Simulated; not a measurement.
input.yaml

```yaml
crystal:
  lattice:
    - [2.4517341541, 1.4155093738, 2.0900003775]
    - [-2.4517341541, 1.4155093738, 2.0900003775]
    - [0.0, -2.8310187478, 2.0900003775]
  atoms:
    - { symbol: Li, position: [0.5, 0.5, 0.5] }
    - { symbol: Pb, position: [0.0, 0.0, 0.0] }
basis:
  ecutwfc: 420
kpoints:
  mp_grid: { grid: [12, 12, 12] }
hamiltonian:
  xc: pbesol
scf:
  occupations: { method: gaussian, width: 0.1 }
output:
  forces: true
  stress: true
  eigenvalues: true
```

Launched with
```bash
dft run input.yaml --threads 1 --pin off --max-ram 1331MiB --backend cpu --events-out ev --progress --plain --runs-dir out
```

The calculation used an electronic-structure code, DFT PBEsol, scalar-relativistic, plane waves, PAW.

From the run's log, abridged (final results; tables in files aren't shown):

```
SCF 1 converged in 7 iterations: F = -11958.514375 eV  dr2 = 2.59e-8
SCF converged after 7 iterations
Free energy (F): -11958.514375 eV
Harris-Foulkes:  -11958.514375 eV  (|F-HF|=2.61e-8)
Internal energy: -11958.509837 eV  (E = F + TS)
E sigma→0 (E₀):  -11958.512106 eV
Entropy (-TS):   -0.004538 eV (-2.269 meV/atom)
Fermi energy:    8.340656 eV
--- Per-component energies (eV) ---
  E_band       = -139.836442
  E_kinetic    = 312.472779
  E_local      = -1234.954693  (includes V_loc(G=0)·N_el)
  E_nonlocal   = 318.326639
  E_hartree    = 480.262243
  E_xc         = -229.600538
  E_vxc        = -146.619932  (∫ρ·V_xc dr)
  E_paw        = -10276.680177  (= ΣΔE_a)
  E_vpaw       = -349.591709  (= ΣTr[D̂ρ^β])
  E_aug_tail   = 0.000061  (compensation charges beyond the density's cutoff)
  E_ewald      = -1328.398267
  E_core_change = 0.062117  (= ΣΔE_core)
  E_smearing   = -0.004538  (= −TS)
--- Forces (eV/Å), atoms counted from 1 ---
  atom   1  Li     0.00000000     0.00000000     0.00000000
  atom   2  Pb     0.00000000     0.00000000     0.00000000
--- Stress (GPa, compression-positive) ---
        0.457998       0.000000       0.000000
        0.000000       0.457998       0.000000
        0.000000       0.000000      -0.975635
  P = ⅓ Tr σ = -0.0199 GPa (-0.199 kbar)
--- Band table (eV; the first three rows and the last of 189) ---
  k-point 0: bands = ["-37.6904", "-8.5371", "-8.5371", "-8.2800", "-8.2800", "-8.2727", "-2.2770", "10.5145", "10.5145", "10.8191", "13.9249", "14.8173", "14.8173"]
  k-point 1: bands = ["-37.6903", "-8.5361", "-8.5216", "-8.2856", "-8.2826", "-8.2750", "-2.2068", "9.7862", "10.6117", "10.8300", "14.0889", "14.8771", "15.6060"]
  k-point 2: bands = ["-37.6900", "-8.5332", "-8.4796", "-8.3008", "-8.2959", "-8.2753", "-1.9996", "8.3132", "10.8981", "11.1007", "14.1761", "15.0567", "17.3933"]
  k-point 188: bands = ["-37.6864", "-8.4570", "-8.4570", "-8.4564", "-8.1438", "-8.1438", "2.6090", "7.4615", "7.8242", "7.8242", "10.6293", "10.9547", "10.9547"]
```

The run converged.

Spin–orbit coupling is left out, which can shift energies with elements as heavy as these.

The PBEsol single point behind this (2 atoms in its input) needed 9.7 s (wall time) on one thread (processor not recorded). The program was a development build.
